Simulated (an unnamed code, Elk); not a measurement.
ThTe by two all-electron programs

```yaml
crystal:
  lattice:
    - [3.82700, 0.00000, 0.00000]
    - [0.00000, 3.82700, 0.00000]
    - [0.00000, 0.00000, 3.82700]
  atoms:
    - { symbol: Th, position: [0.00000, 0.00000, 0.00000] }
    - { symbol: Te, position: [0.50000, 0.50000, 0.50000] }
```

Atoms are numbered in the order listed.

Conventional cell: a = 3.827 Å, b = 3.827 Å, c = 3.827 Å, α = 90.00°, β = 90.00°, γ = 90.00°. Th (atom 1) is surrounded by 8 Te at 3.31 Å. Te (atom 2) is surrounded by 8 Th at 3.31 Å.

The cell is COD entry 9008792, as deposited and not checked against the literature; nothing was relaxed.

Spin–orbit coupling is left out, though it moves levels of the heavy atoms by tenths of an eV or more.

Methods: DFT, PBE, all-electron LAPW, scalar-relativistic (unnamed code); DFT, PBE, all-electron APW+lo, Dirac cores, scalar-relativistic bands (Elk 11.2.3 with local patches).

For LAPW: a Γ-centred 9×9×9 k mesh, Fermi–Dirac smearing of 0.05 eV, basis error target 0.5 meV/atom, no spin polarisation. Elk uses a Γ-centred 9×9×9 k mesh, Fermi–Dirac smearing of 0.0816 eV, R·Kmax = 8 on the mean sphere radius, lmax = 10; local orbitals for empty d or f shells were added to the species files.

Levels are in eV from the Fermi level of each run, named by the unnamed code's filling and matched by band index.

Task: Give the gap or its absence and band levels at some symmetry points as each program finds them.

Result: Gap: none: bands cross the Fermi level, a metal.
| quantity | unnamed code | Elk | difference |
| --- | --- | --- | --- |
| third level below zero at R (0.500, 0.500, 0.500) | -5.883 | -5.899 | -0.016 |
| lowest empty level at R (0.500, 0.500, 0.500) | 1.457 | 1.470 | +0.013 |
| third level below zero at X (0.000, 0.500, 0.000) | -2.911 | -2.924 | -0.013 |
| highest filled level at X (0.000, 0.500, 0.000) | -1.134 | -1.143 | -0.009 |
| lowest empty level at X (0.000, 0.500, 0.000) | 0.249 | 0.268 | +0.019 |
| third empty level at X (0.000, 0.500, 0.000) | 1.388 | 1.403 | +0.015 |
| third level below zero at Γ (0.000, 0.000, 0.000) | -2.000 | -2.006 | -0.006 |
| lowest empty level at Γ (0.000, 0.000, 0.000) | 1.352 | 1.375 | +0.023 |

Task: How closely do the listed levels (all under 8 eV) agree, and where least?

Result: On average within 14 meV; the largest difference is 23 meV, for the lowest empty level at Γ (0.000, 0.000, 0.000). Mesh, smearing or basis can differ between the runs, so the differences give a measure of numerical error and don't rank the programs.

Wall-clock times with 2 atoms in the input: unnamed code, 10 s on one thread (processor not recorded). Some hosts were shared, so the times are rough. The unnamed code was a development build.
